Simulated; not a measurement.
Level of theory: DFT PBE, scalar-relativistic, plane waves, PAW. Settings: cutoff 420 eV, Γ-centred meshes spaced at most about 0.3 Å⁻¹, and about 0.25 Å⁻¹ or finer for metals (2π included), Gaussian smearing. Spin is collinear in cells that carry moments; the others ran without spin or lost their moments.

All energies are static (0 K, no zero-point motion).

Problem. Order these relaxed structures of Ti2Ag by energy, lowest first, with the energy over the lowest of them.
A.
(no moments)
```
Ti Ag
1.0
     2.92476    0.00000    0.00000
    -1.46238    2.53291    0.00000
     0.00000    0.00000   14.15121
Ti Ag
4 2
Direct
  0.33333 0.66667 0.57776
  0.66667 0.33333 0.07776
  0.33333 0.66667 0.92224
  0.66667 0.33333 0.42224
  0.33333 0.66667 0.25000
  0.66667 0.33333 0.75000
```

B.
(parallel moments up to 0.9 μB)
```
Ti Ag
1.0
     2.81604    0.00000    0.00000
     0.00000    2.81604    0.00000
     0.00000    0.00000    6.91178
Ti Ag
2 1
Direct
  0.50000 0.50000 0.31143
  0.50000 0.50000 0.68857
  0.00000 0.00000 0.00000
```

C.
(parallel moments up to 1.1 μB)
```
Ti Ag
1.0
     4.66655    0.00000    0.00000
    -2.33328    4.04135    0.00000
     0.00000    0.00000    2.78704
Ti Ag
2 1
Direct
  0.33333 0.66667 0.50000
  0.66667 0.33333 0.50000
  0.00000 0.00000 0.00000
```

D.
(no moments)
```
Ti Ag
1.0
     2.80058    0.00000    0.00000
     0.00000    2.80058    0.00000
     0.00000    0.00000   14.09716
Ti Ag
4 2
Direct
  0.50000 0.00000 0.18115
  0.50000 0.00000 0.68115
  0.00000 0.50000 0.31885
  0.00000 0.50000 0.81885
  0.50000 0.50000 0.00000
  0.00000 0.00000 0.50000
```

Solution. A (0 meV/atom), D (86 meV/atom), C (181 meV/atom), B (301 meV/atom). Forms: A P6_3/mmc; D P4_2/nmc; C P6/mmm; B P4/mmm. Counting all near atoms (those within 1.25 times the shortest distance at each site): A has Ti 12, Ag 12; D has Ti 10, Ag 8; C has Ti 11, Ag 14; B has Ti 9, Ag 12. All come from invented guesses. The lowest form computed isn't among them: it has Ti and Ag ordered on fcc sites, space group I4/mmm (No. 139), 17.4 Å³/atom, is reached from a Materials Project cell and lies 124 meV/atom below the best shown. Even the lowest of the cells shown lies +0.06 eV/atom against the elements.

Another magnetic order may lie lower. Cells relaxed within their symmetry can be saddle points. Some types were kept out of the candidates beforehand, so the set may lack a known form.
